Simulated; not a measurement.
The cell is COD entry 1010056, as deposited and not checked against the literature; nothing was relaxed. It differs from other determinations.

NiI₂: DFT, PBE, PAW with the program's default frozen-core files, scalar-relativistic.

```yaml
crystal:
  lattice:
    - [1.9475002278, 1.1243897808, 6.54333]
    - [-1.9475002278, 1.1243897808, 6.54333]
    - [0.0, -2.2487795616, 6.54333]
  atoms:
    - { symbol: Ni, position: [0.0, 0.0, 0.0], spin: 1.5 }
    - { symbol: I, position: [0.25, 0.25, 0.25] }
    - { symbol: I, position: [0.75, 0.75, 0.75] }
magnetization:
  spin_polarized: true
kpoints:
  mp_grid: { grid: [10, 10, 10] }
  band_path:
    path:
      - [0.0, 0.0, 0.0]
      - [0.5, 0.5, 0.5]
      - [0.8136479048, 0.1863520952, 0.5]
      - [0.5, -0.1863520952, 0.1863520952]
      - [0.5, 0.0, 0.0]
      - [0.0, 0.0, 0.0]
      - [0.3431760476, -0.3431760476, 0.0]
      - [0.6568239524, 0.0, 0.3431760476]
      - [0.5, 0.0, 0.5]
    npoints: 8
scf:
  occupations: { method: fermi_dirac, width: 0.03 }
hamiltonian:
  xc: pbe
  pseudopotentials: { kind: paw }
output:
  forces: true
  stress: true
  eigenvalues: true
  efg: { contact_densities: true }
  populations: true
  bader: true
  dos: { projected: true, de: 0.2, e_range: [-14, 8] }
```

Output:

```
basis.fft_grid_basis auto: the FFT boxes are laid along the combinations [[1, 0, -1], [0, 1, -1], [0, 0, 1]] of the cell's own vectors, 3.895, 3.895 and 6.919 Å long. The dense box has 27×27×48 points. Along the cell's own vectors, as sized, it would have 48×48×48, 3.16 times as many. Of the 12 symmetry operations that the crystal satisfies within crystal.symmetry.tolerance (time reversal apart; of a slab, those that keep its plane) the dense box along the cell's own vectors carries 12, and the one as laid loses 8 of those. basis.fft_grid_basis: typed keeps the cell's own vectors: state it where this run's energies or levels are differenced outside the engine with another run's, or held beside a run that keeps those vectors.
I: output.efg is read without spin–orbit coupling, which moves field gradients at and beside such atoms by some per cent and up to a factor of two; PAW files take it under magnetization.noncollinear and magnetization.spin_orbit
Engine: dft
Pseudopotentials: kind: paw
Pseudopotential: Ni, paw, valence charge 18, recommended cutoff 420 eV (normal)
Pseudopotential: I, paw, valence charge 17, recommended cutoff 420 eV (normal)
Functional definition: PBE
  parameter kappa = 0.804
  parameter beta = 0.06672455060314922
  exchange = pbe_x(kappa = kappa, mu = beta*pi^2/3)
  correlation = pbe_c(beta = beta)
Crystal: 3 atoms, lattice volume = 85.970 Å³
Basis set: ecut = 420 eV, 1725 PW (Γ), FFT grids on a1−a3, a2−a3, a3, exchange–correlation on 54×54×96 points (8 copies of the dense FFT grid, shifted against one another)
Bands: 33, of which v1, the nominal top of the filled ones, is band 26 counted from 1 (25 counted from 0)
Symmetry: 12 space group operations
Space group: R-3m (ITA 166), of the structure as read, at distance tolerance 4.4e-5 Å
Magnetic group: BNS 166.97 (UNI 1327), of the structure as read, at distance tolerance 4.4e-5 Å
k-points: 116 of 1000
Non-local potential: Ni, projectors of the file, l = 0: 3, l = 1: 2, l = 2: 3, l = 3: 1
Non-local potential: I, projectors of the file, l = 0: 2, l = 1: 2, l = 2: 2, l = 3: 2
PAW form: soft (Blöchl's): semilocal exchange-correlation on the pseudo side does not see the compensation charge
PAW one-centre angular grid: Ni, 590 points (default); XC on 64 Gauss nodes
PAW one-centre angular grid: I, 590 points (default); XC on 64 Gauss nodes
Initial density: superposition of atomic densities (chi_scale 0.1, normalization cell, long waves kept (reshape's long-wave potential 0.11 eV rms))
Starting moments: Σ|m| = 1.5 μB on 1 of 3 sites
Initial wavefunctions: pseudopotential atomic-orbital guess
Functional: x = pbe(κ = 0.804, μ = 0.2195149727645171), c = pbe(β = 0.06672455060314922)
SCF iter   1: F=—  HF=-20865.164418 eV  |F-HF|=—  |Δ(HF+E_count)|=         —  Δρ=1.40e-1 (↑2.03e-2 ↓1.40e-1)  dr2=2.43e1  dr2_m=3.31e0  M=0.248 μB ∫|m|=0.251 μB  β_m=0.30  ethr=3.10e-3  ⟨swp⟩=7.9  Hψ=34954  notcnv=0
Mixer restart at iter 1: flushing history
preconditioner: auto → Kerker (q_TF=auto, 2.509 Å⁻¹)  [metal: Δε(μ)=0.001 eV  Ē_g=9.361 eV  σ=0.030 eV  W_gap=0.01  n_scr=28 (ndim 8)  ℏωp=19.6 eV  f_vac=0.045  D(μ)=3.52/eV (n_scr^D=28)]
spin=Collinear: Kerker preconditioning applied to the charge; magnetization (m = ρ↑ − ρ↓) channel mixes plain (no charge-response kernel on spin).
SCF iter   2: F=—  HF=-20866.106475 eV  |F-HF|=—  |Δ(HF+E_count)|=   9.42e-1  Δρ=2.92e-2 (↑1.50e-2 ↓2.92e-2)  dr2=3.55e0  dr2_m=1.47e-1  M=1.261 μB ∫|m|=1.265 μB  β_m=0.32  ethr=3.10e-3  ⟨swp⟩=3.9  Hψ=18834  notcnv=0  defer=273
SCF iter   3: F=—  HF=-20865.934052 eV  |F-HF|=—  |Δ(HF+E_count)|=   1.72e-1  Δρ=2.50e-2 (↑9.82e-3 ↓2.50e-2)  dr2=2.92e0  dr2_m=7.39e-2  M=1.284 μB ∫|m|=1.295 μB  β_m=0.45  ethr=3.10e-3  ⟨swp⟩=2.4  Hψ=10883  notcnv=0  defer=274
SCF iter   4: F=—  HF=-20865.593433 eV  |F-HF|=—  |Δ(HF+E_count)|=   3.41e-1  Δρ=3.04e-2 (↑8.43e-3 ↓3.04e-2)  dr2=4.13e-1  dr2_m=2.56e-1  M=1.871 μB ∫|m|=1.904 μB  β_m=0.72  ethr=3.10e-3  ⟨swp⟩=3.1  Hψ=12404  notcnv=0  defer=278
SCF iter   5: F=—  HF=-20865.766157 eV  |F-HF|=—  |Δ(HF+E_count)|=   1.73e-1  Δρ=1.19e-2 (↑7.87e-3 ↓1.19e-2)  dr2=5.63e-2  dr2_m=7.25e-2  M=1.962 μB ∫|m|=2.009 μB  β_m=0.75  ethr=7.94e-4  ⟨swp⟩=2.7  Hψ=12904  notcnv=0  defer=297
SCF iter   6: F=—  HF=-20865.748581 eV  |F-HF|=—  |Δ(HF+E_count)|=         —  Δρ=4.05e-3 (↑3.62e-3 ↓4.05e-3)  dr2=3.37e-2  dr2_m=5.12e-4  M=1.985 μB ∫|m|=2.047 μB  β_m=0.75  ethr=1.08e-4  ⟨swp⟩=3.0  Hψ=14248  notcnv=0  defer=297
Mixer restart at iter 6: flushing history
SCF iter   7: F=—  HF=-20865.764364 eV  |F-HF|=—  |Δ(HF+E_count)|=   1.58e-2  Δρ=1.37e-3 (↑1.37e-3 ↓1.10e-3)  dr2=6.89e-3  dr2_m=6.47e-5  M=1.985 μB ∫|m|=2.049 μB  β_m=0.74  ethr=6.48e-5  ⟨swp⟩=2.9  Hψ=16931  notcnv=0  defer=298
SCF iter   8: F=—  HF=-20865.764806 eV  |F-HF|=—  |Δ(HF+E_count)|=   4.42e-4  Δρ=4.56e-3 (↑1.90e-3 ↓4.56e-3)  dr2=3.23e-2  dr2_m=1.59e-3  M=1.974 μB ∫|m|=2.039 μB  β_m=0.54  ethr=1.33e-5  ⟨swp⟩=2.2  Hψ=15075  notcnv=0  defer=299  recentre
SCF iter   9: F=—  HF=-20865.761639 eV  |F-HF|=—  |Δ(HF+E_count)|=   3.17e-3  Δρ=6.00e-4 (↑6.00e-4 ↓4.81e-4)  dr2=3.60e-3  dr2_m=5.02e-5  M=1.978 μB ∫|m|=2.044 μB  β_m=0.81  ethr=1.33e-5  ⟨swp⟩=2.3  Hψ=15103  notcnv=0  defer=299
SCF iter  10: F=—  HF=-20865.761458 eV  |F-HF|=—  |Δ(HF+E_count)|=   1.81e-4  Δρ=6.31e-4 (↑2.08e-4 ↓6.31e-4)  dr2=9.42e-4  dr2_m=6.83e-5  M=1.981 μB ∫|m|=2.047 μB  β_m=0.90  ethr=6.92e-6  ⟨swp⟩=1.7  Hψ=9980  notcnv=0  defer=299
SCF iter  11: F=—  HF=-20865.761623 eV  |F-HF|=—  |Δ(HF+E_count)|=   1.66e-4  Δρ=1.20e-4 (↑1.04e-4 ↓1.20e-4)  dr2=8.48e-5  dr2_m=1.70e-7  M=1.982 μB ∫|m|=2.049 μB  β_m=0.95  ethr=1.81e-6  ⟨swp⟩=2.0  Hψ=9996  notcnv=0  defer=300
SCF iter  12: F=—  HF=-20865.761644 eV  |F-HF|=—  |Δ(HF+E_count)|=   2.05e-5  Δρ=7.16e-5 (↑3.30e-5 ↓7.16e-5)  dr2=4.66e-6  dr2_m=1.71e-6  M=1.982 μB ∫|m|=2.048 μB  β_m=0.96  ethr=1.63e-7  ⟨swp⟩=2.0  Hψ=10485  notcnv=0  defer=301
SCF iter  13: F=—  HF=-20865.761651 eV  |F-HF|=—  |Δ(HF+E_count)|=   7.37e-6  Δρ=4.36e-5 (↑7.16e-6 ↓4.36e-5)  dr2=1.61e-6  dr2_m=3.78e-7  M=1.982 μB ∫|m|=2.048 μB  β_m=0.98  ethr=8.97e-9  ⟨swp⟩=2.0  Hψ=12663  notcnv=0  defer=302
SCF iter  14: F=—  HF=-20865.761652 eV  |F-HF|=—  |Δ(HF+E_count)|=   5.63e-7  Δρ=6.65e-6 (↑3.11e-6 ↓6.65e-6)  dr2=6.63e-8  dr2_m=1.18e-8  M=1.982 μB ∫|m|=2.048 μB  β_m=0.99  ethr=3.09e-9  ⟨swp⟩=2.0  Hψ=9925  notcnv=0  defer=302
SCF iter  15: F=-20865.761652 eV  HF=-20865.761652 eV  |F-HF|=2.72e-8  |Δ(HF+E_count)|=   8.90e-8  Δρ=6.68e-6 (↑1.21e-6 ↓6.68e-6)  dr2=5.31e-8  dr2_m=6.91e-9  M=1.982 μB ∫|m|=2.048 μB  ethr=1.28e-10  ⟨swp⟩=11.4  Hψ=37322  notcnv=0
SCF 1 converged in 15 iterations: F = -20865.761652 eV  dr2 = 5.31e-8
  greatest PAW one-centre occupation: 1.002 electrons in one spin orbital (limit 2), on the Ni atom at site 0 (counted from 0), in its partial waves of l = 1
NSCF: frozen V_eff on 65 k-points
SCF converged after 15 iterations
Magnetization: 1.9818 μB (26.9909 up, 25.0091 down)
Absolute magnetization: 2.0487 μB (∫|ρ↑−ρ↓|, with the PAW one-centre terms)
Spin contamination: 0.0047 ħ² per cell (⟨S²⟩ above its minimum at these occupations)
Per-site moments (μB) at R_I (Å): [(1.2851727831884252, 1.1470880728982062), (0.22726948014494616, 1.1470880728982065), (0.22726948014494577, 1.1470880728982062)]
Free energy (F): -20865.761652 eV
Harris-Foulkes:  -20865.761652 eV  (|F-HF|=2.72e-8)
Internal energy: -20865.760243 eV  (E = F + TS)
E sigma→0 (E₀):  -20865.760948 eV
Entropy (-TS):   -0.001408 eV (-0.469 meV/atom)
Fermi energy:    8.498516 eV
--- Per-component energies (eV) ---
  E_band       = -1146.188593
  E_kinetic    = 656.298346
  E_local      = -9018.924637  (includes V_loc(G=0)·N_el)
  E_nonlocal   = 462.292277
  E_hartree    = 4242.486376
  E_xc         = -337.946120
  E_vxc        = -362.551307  (∫ρ·V_xc dr)
  E_paw        = -11268.048415  (= ΣΔE_a)
  E_vpaw       = -1368.294903  (= ΣTr[D̂ρ^β])
  E_aug_tail   = 0.000474  (compensation charges beyond the density's cutoff)
  E_ewald      = -5601.918544
  E_smearing   = -0.001408  (= −TS)
  E_closure    = 0.000000  (closes the sum)
  Σ components = -20865.761652   (vs F -20865.761652, Δ=0.00e0)
--- Forces (eV/Å), atoms counted from 1 ---
  atom   1  Ni    -0.00000000     0.00000000     0.00000000
  atom   2  I      0.00000000    -0.00000000     0.80787898
  atom   3  I      0.00000000     0.00000000    -0.80787898
  max |Σ_I F_I| component: 1.05e-30 eV/Å
--- Stress (GPa, compression-positive) ---
        0.602303       0.000000       0.000000
        0.000000       0.602303      -0.000000
       -0.000000      -0.000000      -1.882369
  P = ⅓ Tr σ = -0.2259 GPa (-2.259 kbar)
--- PAW observables at the nuclei: V_zz in 10²¹ V/m², potentials from the cell's mean, atoms counted from 1 ---
  atom   1  Ni V_zz =    +1.875859   η = 0.0000   by run symmetry: allowed
            electrostatic potential = -3567.458602 V   contact ρ = 130388.455791 e/Å³   contact ρ_s (e/Å³): all electrons -1.818937, valence +1.868258
  atom   2  I  V_zz =    -1.448228   η = 0.0000   by run symmetry: allowed
            electrostatic potential = -8889.260152 V   contact ρ = 1603941.027957 e/Å³   contact ρ_s (e/Å³): all electrons +2.602146, valence +2.502114
  atom   3  I  V_zz =    -1.448228   η = 0.0000   by run symmetry: allowed
            electrostatic potential = -8889.260152 V   contact ρ = 1603941.027957 e/Å³   contact ρ_s (e/Å³): all electrons +2.602146, valence +2.502114
--- Band table (eV; the first three rows and the last of 232) ---
  k-point 0 ↑: bands = ["-95.5885", "-56.0604", "-55.9380", "-55.9380", "-36.5114", "-36.5114", "-36.5113", "-36.5113", "-36.5045", "-36.5045", "-36.5038", "-36.5032", "-36.5032", "-36.5030", "-5.2394", "-4.2568", "3.0803", "4.9774", "4.9774", "6.3029", "6.3029", "6.4555", "7.6179", "7.7911", "7.7911", "8.3371", "8.3371", "11.9216", "12.9578", "14.8405", "14.8405", "16.6249", "17.0432"]
  k-point 1 ↑: bands = ["-95.5885", "-56.0604", "-55.9381", "-55.9380", "-36.5114", "-36.5113", "-36.5112", "-36.5111", "-36.5045", "-36.5045", "-36.5036", "-36.5033", "-36.5032", "-36.5029", "-5.1623", "-4.2192", "3.1932", "4.9148", "4.9778", "6.1954", "6.2786", "6.4196", "7.2984", "7.4806", "7.7105", "8.0622", "8.2434", "12.4000", "13.4484", "14.4283", "15.1095", "16.3356", "16.8767"]
  k-point 2 ↑: bands = ["-95.5885", "-56.0604", "-55.9382", "-55.9381", "-36.5113", "-36.5113", "-36.5106", "-36.5106", "-36.5045", "-36.5044", "-36.5036", "-36.5034", "-36.5033", "-36.5027", "-4.9446", "-4.1212", "3.5104", "4.7427", "4.9733", "5.5275", "6.2303", "6.3516", "6.6892", "6.9011", "7.4639", "7.8912", "8.0690", "12.6896", "13.7874", "15.0117", "15.6227", "15.7116", "16.5783"]
  k-point 115 ↓: bands = ["-93.9885", "-54.4482", "-54.4036", "-54.4036", "-36.4634", "-36.4634", "-36.4633", "-36.4633", "-36.4578", "-36.4578", "-36.4576", "-36.4576", "-36.4560", "-36.4559", "-4.7283", "-4.4106", "4.5238", "5.7190", "6.3008", "6.3008", "7.1887", "7.1887", "7.2594", "7.8298", "7.8298", "9.4932", "9.4932", "13.3788", "13.5700", "15.2733", "15.2733", "16.3821", "17.2478"]
--- Löwdin populations: 3 sites ---
  site symbol       q [e]    m [muB]
     0     Ni     17.3332     1.2274
     1      I     17.2176     0.3819
     2      I     17.2176     0.3819
  spilling = 0.004452 (of n_electrons = 52.000000)
--- Bader charges: 3 sites ---
  site symbol  charge [e]  shift [e]    m [muB]
     0     Ni      0.5526     0.0040     1.2741
     1      I     -0.2763     0.0020     0.3538
     2      I     -0.2763     0.0020     0.3538
  estimated error of the sums over rays = 3.2e-4 e
```

populations.tsv:

```
# site	symbol	l	j	q_up	q_dn
# orbitals = lowdin
# n_electrons = 52.000000
# spilling = 0.004452
0	Ni	0_3S	-	0.999469	0.999512
0	Ni	0_4S	-	0.314613	0.318921
0	Ni	1_3P	-	2.999958	2.999872
0	Ni	2_3D	-	4.966277	3.734567
1	I	0_5S	-	0.982444	0.976613
1	I	1_5P	-	2.817501	2.441493
1	I	2_4D	-	4.999822	4.999774
2	I	0_5S	-	0.982444	0.976613
2	I	1_5P	-	2.817501	2.441493
2	I	2_4D	-	4.999822	4.999774
```

bader_charges.tsv:

```
# site	symbol	x_ang	y_ang	z_ang	partial_charge_e	electrons	volume_ang3	relative_density_drop	shared_charge_e	partial_wave_shift_e	spin_moment_mub
# quadrature_error_electrons = 3.2e-4
0	Ni	0.0000	0.0000	0.0000	0.55260	27.44740	13.53	-	0.55260	0.00398	1.27413
1	I	0.0000	0.0000	4.9075	-0.27630	53.27630	36.22	-	-0.27630	0.00199	0.35380
2	I	0.0000	0.0000	14.7225	-0.27630	53.27630	36.22	-	-0.27630	0.00199	0.35380
```

The magnetic state is the one reached from the start moments; no search over orders was made, so it needn't be the ground state.

Time and hardware: the run behind this (3 atoms in its input) took 49 s (wall time) on one thread (processor not recorded). The program was a development build.
